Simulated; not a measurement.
# AlP: other elements on the same sites

What happens to the structure of AlP under Al → Ga, P → Sb; Al → In, P → Sb? Each swap replaces an element on all its sites; cell and atoms are relaxed again.

Method: DFT PBE, scalar-relativistic, plane waves, PAW.

1 further run of the same task is left out (it didn't finish).

## (1) The system as given

The structure is hexagonal, space group P6_3mc (No. 186). Conventional cell: a = 3.888 Å, b = 3.888 Å, c = 6.381 Å, α = 90.00°, β = 90.00°, γ = 120.00°. Al (site symmetry 3m) has 4 P at 2.38 to 2.39 Å as nearest neighbours. Around P (site symmetry 3m) lie 4 Al at 2.38 to 2.39 Å.

As a file:

```
Al P
1.0
     3.88768    0.00000    0.00000
    -1.94384    3.36683    0.00000
     0.00000    0.00000    6.38072
Al P
2 2
Direct
  0.33333 0.66667 0.00004
  0.66667 0.33333 0.50004
  0.33333 0.66667 0.37496
  0.66667 0.33333 0.87496
```

It goes back to an entry of the Materials Project, which need not be the stable form.


## (2) Al → Ga, P → Sb: the starting cell

The start of GaSb: fractional positions of relaxed AlP, cell scaled by 1.094, a guess from tabulated radii.

## (3) A first look at the start (GaSb)

File input.yaml:

```yaml
crystal:
  lattice:
    - [4.2526197586, 0.0, 0.0]
    - [-2.1263098794, 3.6828767436, 0.0]
    - [0.0, 0.0, 6.9799207979]
  atoms:
    - { symbol: Ga, position: [0.3333333333, 0.6666666667, 4.68389e-05] }
    - { symbol: Ga, position: [0.6666666667, 0.3333333333, 0.5000468389] }
    - { symbol: Sb, position: [0.3333333333, 0.6666666667, 0.3749531611] }
    - { symbol: Sb, position: [0.6666666667, 0.3333333333, 0.8749531611] }
basis:
  ecutwfc: 420
kpoints:
  mp_grid: { grid: [6, 6, 4] }
hamiltonian:
  xc: pbe
scf:
  occupations: { method: gaussian, width: 0.1 }
output:
  forces: true
  stress: true
  eigenvalues: true
```

Command:

```sh
> dft run input.yaml --threads 1 --pin off --max-ram 2560MiB --backend cpu --events-out ev --progress --plain --runs-dir out
```

The log of the run, shortened:

```text
Warning: RAYON_NUM_THREADS=1 ignored (pool sized by the plan → 1); use --threads N
[...]
Pseudopotentials: kind: paw
Pseudopotential: Ga, paw, valence charge 13, recommended cutoff 420 eV (normal), Ga.paw
Pseudopotential: Sb, paw, valence charge 15, recommended cutoff 420 eV (normal), Sb.paw
Functional definition: PBE
[...]
Crystal: 4 atoms, lattice volume = 109.319 Å³
Basis set: ecut = 420 eV, 2105 PW (Γ), exchange–correlation on 60×60×96 points (8 copies of the dense FFT grid, shifted against one another)
Bands: 34, of which v1, the nominal top of the filled ones, is band 28 counted from 1 (27 counted from 0)
Symmetry: 12 space group operations
Space group: P63mc (ITA 186), of the structure as read, at distance tolerance 4.8e-5 Å
[...]
SCF converged after 7 iterations
Free energy (F): -20535.444154 eV
[...]
E sigma→0 (E₀):  -20535.443884 eV
Entropy (-TS):   -0.000541 eV (-0.135 meV/atom)
Fermi energy:    8.529184 eV
[...]
--- Forces (eV/Å), atoms counted from 1 ---
  atom   1  Ga     0.00000000    -0.00000000     0.03212003
  atom   2  Ga    -0.00000000     0.00000000     0.03212003
  atom   3  Sb     0.00000000    -0.00000000    -0.03211795
  atom   4  Sb    -0.00000000     0.00000000    -0.03211795
[...]
--- Stress (GPa, compression-positive) ---
        5.062254      -0.000000      -0.000000
       -0.000000       5.062254       0.000000
       -0.000000       0.000000       5.221412
  P = ⅓ Tr σ = 5.1153 GPa (51.153 kbar)
--- Band table (eV; the first three rows and the last of 21) ---
[...]
```

Wall time 3.2 s (1 thread of Intel Xeon 6975P-C (Granite Rapids), shared host); peak memory 0.41 GiB.

Read-out: pressure 5.1 GPa, largest force 0.03 eV/Å, gap on this mesh 0.17 eV. The gap decides the next run's mesh: 12×12×6 points and a smearing of 0.01 eV.

(Part 1 of 4 ends here.)
